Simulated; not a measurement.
## MnAlGe: single point with PBEsol

MnAlGe:

```
Ge Mn Al
1.0
     3.91400    0.00000    0.00000
     0.00000    3.91400    0.00000
     0.00000    0.00000    5.93300
Ge Mn Al
2 2 2
Direct
  0.00000 0.50000 0.72000
  0.50000 0.00000 0.28000
  0.50000 0.50000 0.00000
  0.00000 0.00000 0.00000
  0.00000 0.50000 0.27300
  0.50000 0.00000 0.72700
```

```
Program             : unnamed code
Task                : single point
Functional          : PBEsol
Potentials or basis : built-in PAW
Cutoff              : 420 eV (not typed: the program's choice for these potentials)
k mesh              : 6 × 6 × 4
Occupations         : fermi-dirac, width 0.05 eV
Spin                : collinear spin, ferromagnetic start
Starting moments    : [0.0, 0.0, 3.0, 3.0, 0.0, 0.0] μB
Fixed moment        : 6 μB
```

```yaml
Pressure: 1.7 GPa
Largest_force: 1.384 eV/Å
Net_moment: 6.00 μB per cell
Absolute_moment: 6.23 μB per cell
Site_moments: Ge -0.01; Mn +2.78; Al +0.00 μB
```

Forces on the atoms (eV/Å):
```
Ge   0.000  0.000 -0.520
Ge   0.000  0.000  0.520
Mn   0.000  0.000  0.000
Mn   0.000  0.000  0.000
Al   0.000  0.000  1.384
Al   0.000  0.000 -1.384
```

Stress tensor (GPa, compression positive):
```
 2.50  0.00  0.00
 0.00  2.50  0.00
 0.00  0.00 -0.03
```

Run time: 7.5 s on 2 threads of Intel(R) Xeon(R) Platinum 8259CL CPU @ 2.50GHz (Skylake/Cascade Lake), on a shared host, peak memory 0.55 GiB.

Caveat: the total moment is fixed, so each spin has its own Fermi level; the PAW data sets come from PBE, with cores solved anew for the run's functional, which leaves a small shift of forces and pressure; forces of over 1 eV/Å show positions far from the minimum, so gaps and moduli don't describe the material at rest; the thresholds are loose for stress.
